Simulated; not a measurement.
Runs of the program on Au. Symmetry: Cmcm, No. 63, orthorhombic system. The conventional cell has a = 2.823 Å, b = 5.112 Å, c = 4.893 Å, α = 90.00°, β = 90.00°, γ = 90.00°. Au (site symmetry m2m) has 12 Au at 2.82 to 2.97 Å as nearest neighbours. This isn't the form of Au at room conditions, which is fcc.

| task | level | potentials or basis | spin | k mesh | cutoff (eV) | pressure (GPa) | V0 of scaled cells (Å³/atom) | B0 (GPa) | largest force (eV/Å) |
| --- | --- | --- | --- | --- | --- | --- | --- | --- | --- |
| band structure | PBEsol | all-electron LAPW, scalar-relativistic | off | 8 × 8 × 4 | 261 | -4.8 | - | - | 0.01 |
| equation of state | PBEsol | all-electron LAPW, scalar-relativistic | off | 11 × 11 × 6 | - | - | (a) | (b) | - |
| band structure | PBEsol | all-electron LAPW, scalar-relativistic | off | 11 × 11 × 6 | 261 | -5.3 | - | - | (c) |
| equation of state | r2SCAN | all-electron LAPW, scalar-relativistic | off | 11 × 11 × 6 | - | - | 17.61 | 152 | - |
| band structure | PBEsol | all-electron LAPW, relativistic spinors | SOC, no magnetisation | 8 × 8 × 4 | 261 | -6.3 | - | - | 0.01 |
| band structure | LDA | all-electron LAPW, scalar-relativistic | off | 11 × 11 × 6 | 261 | -9.6 | - | - | 0.01 |

Alike in all rows: cell as given; smearing fermi-dirac 0.05 eV; basis error allowed 0.001 eV/atom.

Task: Estimate the missing entries.

Result: (a) 17.07; (b) 172; (c) 0.02.

Caveats: the k mesh is thin for a metal, which can move the energy by tens of meV per atom (some runs); the cell was scaled at fixed shape and fractional positions, which overstates the stiffness of a crystal with free parameters, most of all of layers and chains (some runs).

Not every run made on this cell is shown here.

Wall times with 2 atoms in the input: PBEsol band structure (2 runs), 91 s to 2.2 min each; LDA band structure, 2.4 min; PBEsol band structure with spin-orbit coupling, 12 min; PBEsol equation of state, 12 min; r2SCAN equation of state, 15 min. They ran on one thread of Intel Xeon at 2.5 GHz (Skylake/Cascade Lake). Each time covers all that its run computed. The hosts were shared, and the program was a development build.
